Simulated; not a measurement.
## CsH (Fm-3m): elastic constants by finite strains

Computed with PBEsol, all-electron LAPW, scalar-relativistic; not a measurement.

The cell comes from a PAW relaxation under the same functional.

Launched as:

```sh
dft run input.yaml --threads 1 --pin off --max-ram 2560MiB --backend cpu --events-out ev --progress --plain --runs-dir out
```

input.yaml:

```yaml
crystal:
  lattice:
    - [0.0, 3.12509018205, 3.12509018205]
    - [3.12509018205, 0.0, 3.12509018205]
    - [3.12509018205, 3.12509018205, 0.0]
  atoms:
    - { symbol: Cs, position: [0.0, 0.0, 0.0] }
    - { symbol: H, position: [0.5, 0.5, 0.5] }
kpoints:
  mp_grid: { grid: [8, 8, 8] }
scf:
  occupations: { method: fixed }
hamiltonian:
  xc: pbesol
  pseudopotentials: { kind: all_electron, lapw: { basis_error: 0.0005 } }
elastic:
  mode: relaxed_ion
  stencil: four_point
  amplitude: 0.005
```

Output:

```
Warning: RAYON_NUM_THREADS=1 ignored (pool sized by the plan → 1); use --threads N
LAPW: plane waves up to 5.578 Å⁻¹, error target 5.0e-4 eV per atom; small_component_spin mean_spin; H in spheres of 1.201 Å, 1 of its electrons in bands, Dirac shells []; Cs in spheres of 1.830 Å, 27 of its electrons in bands, ...
Engine: dft, x86_64-unknown-linux-gnu
Pseudopotentials: kind: all_electron
Pseudopotential: Cs, LAPW, valence charge 27, lapw/all_electron/scalar/gaussian/Cs, Koelling and Harmon's equation, gaussian nucleus
Pseudopotential: H, LAPW, valence charge 1, lapw/all_electron/scalar/gaussian/H, Koelling and Harmon's equation, gaussian nucleus
Functional definition: PBEsol
  exchange = pbesol_x
  correlation = pbesol_c
davidson cushion auto → on  (no smearing: the cushion is to keep the highest requested band from converging to the state above it; pin scf.eigensolver.cushion to override)
Crystal: 2 atoms, lattice volume = 61.040 Å³
Basis set: ecut = 118.56212634808908 eV, 169 PW (Γ), exchange–correlation at level 2
Bands: 18, of which v1, the nominal top of the filled ones, is band 14 counted from 1 (13 counted from 0)
Symmetry: 48 space group operations
Space group: Fm-3m (ITA 225), of the structure as read, at distance tolerance 3.9e-5 Å
k-points: 29 of 512
Non-local potential: Cs, projectors of the file, none
Non-local potential: H, projectors of the file, none
Initial density: superposition of atomic densities (chi_scale 0.1, normalization cell, long waves kept (reshape's long-wave potential 0.00 eV rms))
Initial wavefunctions: plane waves of lowest kinetic energy (no species holds an atomic orbital)
Functional: x = pbesol(κ = 0.804, μ = 0.12345679012345678), c = pbesol(β = 0.046)
iter 1 solved again at ethr=4.04e-3 eV; its pass at ethr=1.00e-1 eV (dr2=1.13e0 eV) is discarded
SCF iter   1: F=—  HF=-211817.414167 eV  |F-HF|=—  |Δ(HF+E_count)|=         —  Δρ=2.82e-2  dr2=1.13e0  ethr=4.04e-3  ⟨swp⟩=2.0  Hψ=3235  notcnv=0
[... 138 lines left out ...]
  C = ∂σ_k/∂η_j (tension-positive GPa; Voigt order 11 22 33 23 13 12):
        26.381      2.021      2.021      0.000     -0.000     -0.000
         2.021     26.381      2.021     -0.000      0.000     -0.000
         2.021      2.021     26.381      0.000      0.000     -0.000
         0.000     -0.000     -0.000      5.397      0.000     -0.000
        -0.000      0.000      0.000     -0.000      5.397     -0.000
         0.000     -0.000      0.000      0.000      0.000      5.397
  reference stress σ⁰ (GPa):     -0.019     -0.019     -0.019     -0.000     -0.000      0.000
  no Pulay correction (none for the plane-wave cutoff is built on LAPW): the batch's stresses and constants are at fixed plane waves
  C* (energy form; C + prestress term) asymmetry max|C*_kj − C*_jk| = 4.441e-16 GPa — a small one proves nothing (zero by symmetry where the batch's group is 432, −43m or m−3m); a large one is finite-difference/SCF noise where ...
  moduli (Voigt/Reuss/Hill, GPa): K = 10.14/10.14/10.14   G = 8.11/6.94/7.53   E = 18.10   ν = 0.203
  mechanically stable: yes (min eigenvalue of sym C = 5.40 GPa)
  where every solve meets its electron count the energy-path curvature estimates C_jj along a normal strain and C_jj − ¼(σ⁰_aa + σ⁰_bb) along a shear (ab), closely only under elastic.basis: deformed
  strain η (Voigt 11):  stress-route row diagonal C_11 = 26.38 GPa, energy-path curvature d²(F+E_count)/dδ²/Ω₀ = 26.38 GPa
    cells at ±δ against ±2δ: C11 26.39 and 26.43 GPa, apart by 0.14 % of the column's largest entry
         δ    σ_11 (GPa)             F (eV)   n_scf  n_hpsi   n_pw
    -1.000e-2      -0.2992     -211816.6138339       7   35423    190   relax 0 steps, max|allowed force component| 6.50e-31 eV/Å
    -5.000e-3      -0.1550     -211816.6142653       7   35844    190   relax 0 steps, max|allowed force component| 1.54e-32 eV/Å
     5.000e-3       0.1089     -211816.6143433       7   35906    190   relax 0 steps, max|allowed force component| 3.39e-32 eV/Å
     1.000e-2       0.2294     -211816.6140199       7   35587    190   relax 0 steps, max|allowed force component| 2.77e-32 eV/Å
  strain η (Voigt 23):  stress-route row diagonal C_44 = 5.40 GPa, energy-path curvature d²(F+E_count)/dδ²/Ω₀ = 5.41 GPa
    cells at ±δ against ±2δ: C44 5.40 and 5.40 GPa, apart by 0.02 % of the column's largest entry
         δ    σ_23 (GPa)             F (eV)   n_scf  n_hpsi   n_pw
    -1.000e-2      -0.0540     -211816.6143269       6   53160    190   relax 0 steps, max|allowed force component| 4.01e-31 eV/Å
    -5.000e-3      -0.0270     -211816.6144042       6   52931    190   relax 0 steps, max|allowed force component| 3.70e-32 eV/Å
     5.000e-3       0.0270     -211816.6144042       6   53241    190   relax 0 steps, max|allowed force component| 1.11e-30 eV/Å
     1.000e-2       0.0540     -211816.6143269       6   53333    190   relax 0 steps, max|allowed force component| 4.44e-31 eV/Å
```

The run converged.

Elastic constants:

Elastic constants of a crystal by Kohn-Sham DFT: slopes of the stress over finite engineering strains of the given cell, Voigt indices, Cartesian axes as in the input.

```json
{
  "Pressure at rest": "0.019 GPa",
  "Least elastic eigenvalue": "5.4 GPa",
  "Elastically stable": "yes"
}
```

| index | elastic (GPa) |
| --- | --- |
| 11 | 26.38 |
| 12 | 2.02 |
| 44 | 5.4 |

Elastic moduli:

Hill averages of a grain aggregate, Debye temperature from the mean sound speed over directions.

- Bulk modulus: 10.14 GPa
- Shear modulus: 7.527 GPa
- Young modulus: 18.1 GPa
- Poisson ratio: 0.2025
- Bulk over shear modulus: 1.347
- Elastic anisotropy index: 0.8401
- Least young modulus: 13.75 GPa
- Largest young modulus: 26.09 GPa
- Longitudinal sound speed: 2353 m/s
- Transverse sound speed: 1437 m/s
- Elastic debye temperature: 148.6 K
- Linear compressibility (x, y, z): 32.87, 32.87, 32.87 1/TPa
- Zener ratio: 0.4431
- Cauchy pressure: -3.38 GPa

Strained cells:

Stress of each strained cell less that at rest, tension positive.

| strain component | strain | stress xx (GPa) | stress yy (GPa) | stress zz (GPa) | stress yz (GPa) | stress xz (GPa) | stress xy (GPa) | relaxation steps |
| --- | --- | --- | --- | --- | --- | --- | --- | --- |
| xx | -0.01 | -0.2801 | -0.0201 | -0.0201 | 0 | 0 | 0 | 0 |
| xx | -0.005 | -0.1359 | -0.0101 | -0.0101 | 0 | 0 | 0 | 0 |
| xx | 0.005 | 0.128 | 0.0101 | 0.0101 | 0 | 0 | 0 | 0 |
| xx | 0.01 | 0.2485 | 0.0203 | 0.0203 | 0 | 0 | 0 | 0 |
| yz | -0.01 | 0.0006 | -0.0001 | -0.0001 | -0.054 | 0 | 0 | 0 |
| yz | -0.005 | 0.0001 | -0.0001 | -0.0001 | -0.027 | 0 | 0 | 0 |
| yz | 0.005 | 0.0001 | -0.0001 | -0.0001 | 0.027 | 0 | 0 | 0 |
| yz | 0.01 | 0.0006 | -0.0001 | -0.0001 | 0.054 | 0 | 0 | 0 |

Time and hardware: 29 s on 1 thread of AMD EPYC 9R14 (Zen 4), on a shared host, peak memory 0.42 GiB.
